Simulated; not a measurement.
# HfS3: a strain scan

This session takes HfS3 and sets out to strain the cell along the Voigt pattern (0, 0, 1, 0, 0, 0).

Program: an electronic-structure code. Level of theory: DFT r2SCAN, scalar-relativistic, plane waves, PAW. These are calculated values, not measurements.

1 further run of the same task is left out (set aside as unsound or not needed).

### Step 1. Starting point

Symmetry: P2_1/m, No. 11, monoclinic system. The conventional cell has a = 5.143 Å, b = 3.609 Å, c = 9.226 Å, α = 90.00°, β = 97.45°, γ = 90.00°. Around Hf (site symmetry m) lie 8 S at 2.59 to 2.73 Å. S (site symmetry m) is surrounded by 1 S at 2.08 Å and 2 Hf at 2.60 Å. Around S (site symmetry m) lie 4 Hf at 2.59 to 2.73 Å.

Structure file:

```cif
data_structure
_symmetry_space_group_name_H-M 'P2_1/m'
_symmetry_Int_Tables_number 11
_cell_length_a 5.1425
_cell_length_b 3.6087
_cell_length_c 9.2261
_cell_angle_alpha 90.000
_cell_angle_beta 97.448
_cell_angle_gamma 90.000
_cell_volume 169.77
loop_
_atom_site_label
_atom_site_type_symbol
_atom_site_symmetry_multiplicity
_atom_site_Wyckoff_symbol
_atom_site_fract_x
_atom_site_fract_y
_atom_site_fract_z
_atom_site_occupancy
Hf1 Hf 2 e 0.28504 0.75000 0.65079 1
S1 S 2 e 0.87704 0.75000 0.17922 1
S2 S 2 e 0.23796 0.25000 0.44837 1
S3 S 2 e 0.52686 0.25000 0.82055 1
```

It goes back to an entry of the Materials Project.

This cell was relaxed beforehand with the same method: volume 21.22 Å³/atom, gap on the mesh 1.48 eV.

### Step 2. The reference cell

The reference gives a free energy of -36911.9932 eV, pressure 0.00 GPa, largest force 0.004 eV/Å and gap on the mesh 1.48 eV. It was computed beforehand with the settings of the runs below.

### Step 3. The scan: a strain scan

The cell is strained by ε times the Voigt pattern (0, 0, 1, 0, 0, 0) (xx, yy, zz, yz, xz, xy; engineering shear), with fractional coordinates fixed (clamped ions). The stress on the pattern is the sum of the stress components weighted by it, tension positive.

### Step 4. At ε = -0.1500

input.yaml

```yaml
crystal:
  lattice:
    - [5.1425272491, 0.0, 0.0028642768]
    - [0.0, 3.6087045228, 0.0]
    - [-1.2019162146, 0.0, 7.7753149099]
  atoms:
    - { symbol: Hf, position: [0.2850355743, 0.75, 0.6507879924] }
    - { symbol: Hf, position: [0.7149644257, 0.25, 0.3492120076] }
    - { symbol: S, position: [0.8770426052, 0.75, 0.1792160723] }
    - { symbol: S, position: [0.1229573948, 0.25, 0.8207839277] }
    - { symbol: S, position: [0.2379598265, 0.25, 0.4483650177] }
    - { symbol: S, position: [0.7620401735, 0.75, 0.5516349823] }
    - { symbol: S, position: [0.5268637665, 0.25, 0.8205531227] }
    - { symbol: S, position: [0.4731362335, 0.75, 0.1794468773] }
basis:
  ecutwfc: 500
kpoints:
  mp_grid: { grid: [6, 8, 4] }
hamiltonian:
  xc: r2scan
scf:
  occupations: { method: gaussian, width: 0.05 }
output:
  forces: true
  stress: true
  eigenvalues: true
  write_density: true
  write_potential: true
  elf: true
  volumetric_format: npy
```

Command:

```sh
dft run input.yaml --threads 2 --pin off --max-ram 5120MiB --backend cpu --events-out ev --progress --plain --runs-dir out
```

### Step 5. At ε = 0.1125

input.yaml: that of step 4 with these lines changed.

```diff
@@ -2,5 +2,5 @@
   lattice:
-    - [5.1425272491, 0.0, 0.0028642768]
+    - [5.1425272491, 0.0, 0.0037488329]
     - [0.0, 3.6087045228, 0.0]
-    - [-1.2019162146, 0.0, 7.7753149099]
+    - [-1.2019162146, 0.0, 10.1765151027]
   atoms:
@@ -26,5 +26 @@
   eigenvalues: true
-  write_density: true
-  write_potential: true
-  elf: true
-  volumetric_format: npy
```

### Step 6. Point ε = -0.0750

input.yaml: that of step 5 with these lines changed.

```diff
@@ -2,5 +2,5 @@
   lattice:
-    - [5.1425272491, 0.0, 0.0037488329]
+    - [5.1425272491, 0.0, 0.0031170071]
     - [0.0, 3.6087045228, 0.0]
-    - [-1.2019162146, 0.0, 10.1765151027]
+    - [-1.2019162146, 0.0, 8.4613721079]
   atoms:
```

### Step 7. Point ε = 0.0375

input.yaml: that of step 6 with these lines changed.

```diff
@@ -2,5 +2,5 @@
   lattice:
-    - [5.1425272491, 0.0, 0.0031170071]
+    - [5.1425272491, 0.0, 0.0034961026]
     - [0.0, 3.6087045228, 0.0]
-    - [-1.2019162146, 0.0, 8.4613721079]
+    - [-1.2019162146, 0.0, 9.4904579048]
   atoms:
```

(Steps that only read results are left out.)

Before running it: what results should come out? Wanted: slope of the stress at ε = 0, from the points at -0.0750, 0 and 0.0375.

The runs gave:

| quantity | value |
| --- | --- |
| slope of the stress at ε = 0, from the points at -0.0750, 0 and 0.0375 | 159 GPa |

What this shows: From the stress slope, C33 is about 159 GPa with the ions clamped; letting the atoms relax could not make it stiffer. The step is wide, so higher orders mix in. No sampled point lies below the undisturbed cell. The gap on the mesh stays between 0.86 and 1.57 eV. These runs have no spin-orbit coupling; with Hf it would split and shift bands. Layers here are held mostly by dispersion, which this level lacks, so their spacing and the stiffness across them are unreliable there.

Wall time of the runs with 8 atoms in the input, where recorded: r2SCAN single point (5 runs), 64 to 94 s each on 2 threads of Intel Xeon at 2.5 GHz (Skylake/Cascade Lake); r2SCAN cell relaxation, 2.8 min on 2 threads of Arm Neoverse V2. The times give a sense of scale, and aren't a controlled comparison. The hosts were shared, so the times are rough. The program was a development build.
